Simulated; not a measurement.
**CrWN2: the effect of starting spin order**

CrWN2:

```
W Cr N
1.0
     1.42846    0.82472    5.32955
    -1.42846    0.82472    5.32955
     0.00000   -1.64944    5.32955
W Cr N
1 1 2
Direct
  0.00161 0.00161 0.00161
  0.16791 0.16791 0.16791
  0.75263 0.75263 0.75263
  0.58305 0.58305 0.58305
```

The cell comes from a database or a generator and needn't be the stable form of this composition.

Alike in all runs:

| Item | Value |
| --- | --- |
| Program | unnamed code |
| Task | single point |
| Functional | PBE |
| Potentials or basis | built-in PAW |
| Cutoff | 420 eV (not typed: the program's choice for these potentials) |
| k mesh | 11 × 11 × 11 |
| Occupations | fermi-dirac, width 0.05 eV |

```csv
starting spin order,spin,starting moments,energy over the lowest run (meV/atom),pressure (GPa),largest force (eV/Å),final net moment (μB),final largest site moment (μB)
spin off,no spin polarisation,-,?,?,?,?,?
fm,"collinear spin, ferromagnetic start","[0.0, 3.0, 0.0, 0.0] μB",0.0,3.1,0.29,1.81,1.53
random,"collinear spin, random start","[0.0, -1.42, 0.0, 0.0] μB",0.0,3.1,0.29,-1.81,1.53
```

**Question.** What does the run with starting spin order spin off give?

**Answer.** Energy over the lowest run 8.8 meV/atom; pressure -2.7 GPa; largest force 0.13 eV/Å; final net moment 0.00 μB; final largest site moment 0.00 μB.

Caveats: a cell with one magnetic atom can't hold antiferromagnetic order, which such compounds often take (some runs).

Cost: 3 timed runs behind this (PBE single point; inputs of 4 atoms) took 8 to 37 s of wall time each, on 2 threads of Arm Neoverse V1. Launch command: `dft run input.yaml --threads 2 --pin off --max-ram 5632MiB --backend cpu --events-out ev --progress --plain --runs-dir out`. The hosts were shared, so the times are rough. The program was a development build.
